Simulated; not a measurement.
**Magnetic states of SiNi₂O₄**

```xyz
14
Lattice="0.0000 4.0430 4.0430 4.0430 0.0000 4.0430 4.0430 4.0430 0.0000" Properties=species:S:1:pos:R:3 pbc="T T T"
Si    0.0000    0.0000    0.0000
Si    2.0215    2.0215    2.0215
Ni    5.0537    5.0537    5.0537
Ni    5.0537    3.0323    3.0323
Ni    3.0322    3.0322    5.0537
Ni    3.0323    5.0537    3.0322
O     2.9716    2.9716    2.9716
O     7.1359    4.9931    4.9931
O     5.1144    5.1144    2.9716
O     4.9931    7.1359    4.9931
O     2.9716    5.1144    5.1144
O     7.1359    7.1359    7.1359
O     5.1144    2.9716    5.1144
O     4.9931    4.9931    7.1359
```

All energies were calculated with an electronic-structure code (PBE with U_eff = 6.4 eV on Ni d (all-electron-ortho-atomic projectors); 420 eV; 6×6×6 Γ-centred mesh; fermi-dirac occupations of width 0.050 eV). The atoms are fixed and numbered as listed; spin is collinear, without spin-orbit coupling.

The cycle has several fixed points for this cell. Moments (μB):

```
state   Ni3   Ni4    Ni5    Ni6  other atoms together  size of the net moment a cell
    A  1.72  1.72   1.72  -1.72                  0.38                           4.00
    B  0.00  0.00   0.00   0.00                  0.00                           0.00
    C  1.72  1.72   1.72   1.72                  0.75                           8.00
    D  1.72  1.72  -1.72  -1.72                  0.00                           0.00
```

Site moments are taken in small spheres that don't touch (radius about 0.4 of the atom's shortest bond), so those of the magnetic atoms read low, and they needn't add up to the net moment. State B was run without spin polarisation.

Question: What is the order in energy at zero smearing?

Answer: State C (parallel moments) comes first by a margin too small to trust; A (antiparallel, not compensated) lies 1.0 meV above it, D (antiparallel, compensated) lies 1.3 meV above it, B (without moments) lies 823 meV above it, all counted an atom of the cell. The two lowest differ by only 3.5 meV for each atom with a column above, which mesh or functional could overturn.

Question: What does magnetism gain here?

Answer: 823 meV an atom of the cell, or 2880 meV for each Ni atom, against state B, which has none. A run without spin would miss this and give wrong energies and forces. That state isn't the paramagnet, which keeps its moments, so this is no ordering energy, and a U raises it further by its penalty on part-filled orbitals.

Of 3 runs begun from atoms with typed moments, each in a different pattern, 1 ended in state C: one start isn't enough to call a state the ground state.

The cell is that of a Crystallography Open Database entry, unchanged.

Caveats: only orders that fit this cell and collinear spins were tried, so the true order may need a larger cell or canted moments; atoms and cell are not relaxed, and each state would relax in its own way; the U is a value in common use, not computed for this crystal; the k mesh is coarse, so differences of a few meV are uncertain where a state is a metal; at this level the entry's cell stands at +7 GPa (positive in compression); one start a pattern, so a lower state of the same pattern may exist; the nearest magnetic atoms form triangles, which frustrates antiparallel coupling, so the true order may be non-collinear or need another cell; the atoms stand off equilibrium, with forces up to 0.7 eV/Å.
